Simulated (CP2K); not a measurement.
The system is Cu2O (Cuprite).

```
Cu O
1.0
     4.26000    0.00000    0.00000
     0.00000    4.26000    0.00000
     0.00000    0.00000    4.26000
Cu O
4 2
Direct
  0.75000 0.25000 0.75000
  0.75000 0.75000 0.25000
  0.25000 0.75000 0.75000
  0.25000 0.25000 0.25000
  0.50000 0.50000 0.50000
  0.00000 0.00000 0.00000
```

| Property | Result |
| --- | --- |
| Program | CP2K 2026.2 |
| Task | relaxation of cell and atoms |
| Functional | RPBE |
| Dispersion | D3(BJ) |
| Potentials or basis | POTENTIAL_UZH Cu GTH-PBE-q11, O GTH-PBE-q6; TZVP-MOLOPT-PBE-GTH basis |
| Density cutoff | 8163 eV |
| k mesh | 6 × 6 × 6 |
| Occupations | fermi-dirac, width 0.05 eV |
| Spin | no spin polarisation |

At the start: pressure -13.5 GPa; volume 12.88 Å³/atom.

Q: Where does the relaxation end?

A: Over 6 steps the energy falls by 56.8 meV/atom and the volume is 11.66 Å³/atom (-9.5 %); space group Pn-3m (No. 224, to 0.05 Å).

The path:
| step | energy change (eV) | largest force (eV/Å) | volume (Å³) |
| --- | --- | --- | --- |
| 1 | 0.0000 | 0.0138 | 77.31 |
| 2 | -0.0686 | 0.0005 | 76.46 |
| 3 | -0.3240 | 0.0010 | 68.50 |
| 4 | -0.3404 | 0.0000 | 70.22 |
| 5 | -0.3409 | 0.0000 | 69.97 |
| 6 | -0.3409 | 0.0000 | 69.97 |

Final structure:
```cif
data_structure
_symmetry_space_group_name_H-M 'P 1'
_symmetry_Int_Tables_number 1
_cell_length_a 4.1206
_cell_length_b 4.1206
_cell_length_c 4.1206
_cell_angle_alpha 90.000
_cell_angle_beta 90.000
_cell_angle_gamma 90.000
_cell_volume 69.97
loop_
_atom_site_label
_atom_site_type_symbol
_atom_site_fract_x
_atom_site_fract_y
_atom_site_fract_z
_atom_site_occupancy
Cu1 Cu 0.75000 0.25000 0.75000 1
Cu2 Cu 0.75000 0.75000 0.25000 1
Cu3 Cu 0.25000 0.75000 0.75000 1
Cu4 Cu 0.25000 0.25000 0.25000 1
O1 O 0.50000 0.50000 0.50000 1
O2 O 0.00000 0.00000 0.00000 1
```

Caveat: the potentials were made for another functional, which shifts forces and pressure; the basis of atomic orbitals isn't converged, which shifts pressures, moduli and gaps.

The RPBE+D3(BJ) cell relaxation behind this (6 atoms in its input) needed 15 min on one thread of Arm Neoverse V2. Launch command: `OMP_NUM_THREADS=1 cp2k.psmp -i cu2o_vcrelax.inp -o cu2o_vcrelax.out`. The host was shared with other jobs, which can slow a run.
